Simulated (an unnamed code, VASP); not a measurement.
## Ta2C in VASP and in the unnamed code

```
Ta C
1.0
     3.12700    0.02787    0.02452
    -1.53937    2.64714   -0.01139
     0.03905    0.00160    4.98405
Ta C
2 1
Direct
  0.31810 0.65334 0.25284
  0.64589 0.29610 0.73947
  0.00368 0.99167 0.99727
```

Change from the starting cell: kmesh displaced: [8, 8, 4] Gamma-centred.

Alike in both runs: task single point; functional PBE; k mesh 8 × 8 × 4; occupations gaussian, width 0.1 eV; no spin polarisation.

|  | VASP | unnamed code |
| --- | --- | --- |
| version | VASP 6.6.1 | unnamed code |
| potentials or method | VASP PAW PBE potentials, release 64 (Ta_pv, C) | scalar-relativistic, plane waves, PAW |
| plane-wave cutoff (eV) | 520 | 420 |
| valence electrons in the cell | 26 | 30 |

VASP gave:

- gap on the k mesh at the Fermi level (eV): none
- pressure (GPa): 2.4
- largest component of the traceless stress (GPa): 4.29
- rms of the force components (eV/Å): 0.489

Q: Which values does the unnamed code return?

A: gap on the k mesh at the Fermi level (eV): none; pressure (GPa): 2.0; largest component of the traceless stress (GPa): 4.30; rms of the force components (eV/Å): 0.494.

Atom by atom the forces differ by 0.018 eV/Å (rms over components). A gap of «none» marks a metal or a gap that the smearing closes. With one functional, cell and mesh, what is left measures potentials, basis and numerics. The two sets of potentials don't hold the same shells in valence.

Caveats: forces of over 1 eV/Å show positions far from the minimum, so gaps and moduli don't describe the material at rest. Spin-orbit coupling is left out, which matters for the levels of Ta.
